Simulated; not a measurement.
# Computed properties of LuH₂

```
Lu H
1.0
     0.00000    2.51650    2.51650
     2.51650    0.00000    2.51650
     2.51650    2.51650    0.00000
Lu H
1 2
Direct
  0.00000 0.00000 0.00000
  0.25000 0.25000 0.25000
  0.75000 0.75000 0.75000
```

Atoms are numbered in the order listed.

The cell is COD entry 9009021, as deposited and not checked against the literature; nothing was relaxed.

Spin–orbit coupling is left out, though it moves levels of the heavy atoms by tenths of an eV or more.

All numbers are computed: DFT, PBE, all-electron LAPW, scalar-relativistic; DFT, PBE, PAW with the program's default frozen-core files, scalar-relativistic.

For LAPW: a Γ-centred 9×9×9 k mesh, Fermi–Dirac smearing of 0.01 eV, basis error target 1 meV/atom, no spin polarisation. PAW takes a cutoff of 420 eV at this cell. The runs share mesh, smearing and spin set-up. Values come from LAPW unless marked.

| Property | Result |
| --- | --- |
| Band gap | none: with an odd electron count and no spin polarisation the bands can't all be full, a metal in this set-up (spin order or a larger cell could open a gap) |
| Volume per atom | 10.62 Å³ |

Task: Give the computed value. Density of states at the Fermi level (0.2 eV bin).

Result: 0.62 states/eV per cell.

Task: Bader charges (from the PAW run): what does the calculation give?

Result: Lu1 +1.60, H2 -0.80 e.

Task: Löwdin charges (with 0.03 e of the cell spilling out of the atomic basis, so their sizes and signs hang on that basis): what does the calculation give?

Result: Lu1 0.34, H2 -0.16 e.

Task: Give the computed value. Pressure at this cell.

Result: -0.70 GPa.

Cost: of two timed runs behind this (inputs of 3 atoms), the shorter took 11 s of wall time and the longer 18 s, on one thread (processor not recorded). The program was a development build.
